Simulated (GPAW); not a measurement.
# PtS in GPAW: the effect of target pressure

Crystal: PtS.

```
Pt S
1.0
     3.49446    0.00000    0.00000
     0.00000    3.49446    0.00000
     0.00000    0.00000    6.11629
Pt S
2 2
Cartesian
  0.0000 1.7472 0.0000
  1.7472 0.0000 3.0581
  0.0000 0.0000 1.5291
  0.0000 0.0000 4.5872
```

The cell comes from a database or a generator and needn't be the stable form of this composition.

Alike in all runs:

- Program: GPAW 26.7.0
- Task: relaxation of cell and atoms
- Functional: PBEsol
- Potentials or basis: PAW data sets generated in the run's folder for this functional
- Cutoff: 600 eV
- Basis: pw
- k mesh: 5 × 5 × 3
- Occupations: fermi-dirac, width 0.05 eV
- Spin: no spin polarisation

Each run relaxes the cell or the atoms first.

| target pressure | target pressure | relaxed volume (Å³/atom) | gap on the mesh (eV) |
| --- | --- | --- | --- |
| 0 GPa | - | 18.31 | 0.92 |
| 2 GPa | 2 GPa | 18.04 | 0.96 |
| 5 GPa | 5 GPa | 17.67 | 1.01 |
| 10 GPa | 10 GPa | ? | ? |
| 20 GPa | 20 GPa | 16.21 | 1.12 |
| 30 GPa | 30 GPa | 15.45 | 1.05 |

**Question.** What does the run with target pressure 10 GPa give?

**Answer.** Relaxed volume 17.13 Å³/atom; gap on the mesh 1.07 eV.

Worked out: In Murnaghan's law V^(-B') rises as a straight line in P. The other rows fit best with B' = 3.0, V0 = 18.30 Å³/atom and B0 = 136 GPa, which gives 17.13 Å³/atom at 10 GPa, against the run's 17.13. A parabola through the other rows of the gap on the mesh, of slope 0.00999 eV per GPa there, gives 1.08 eV, against the run's 1.07.

Caveats: the real-space grid changes only in steps as the cell moves; spin-orbit coupling is left out, which moves the levels of the heavy elements; an odd mesh through Γ misses points on the zone boundary, where band edges often lie; the volume moved by over 15 % at a fixed basis, so the end points are rough (some runs).

Time and hardware: 6 timed runs behind this (PBEsol cell relaxation; inputs of 4 atoms) took 5 to 8.6 min of wall time each (median 7.2 min), on one thread of AMD EPYC 7571. The hosts were shared with other jobs.
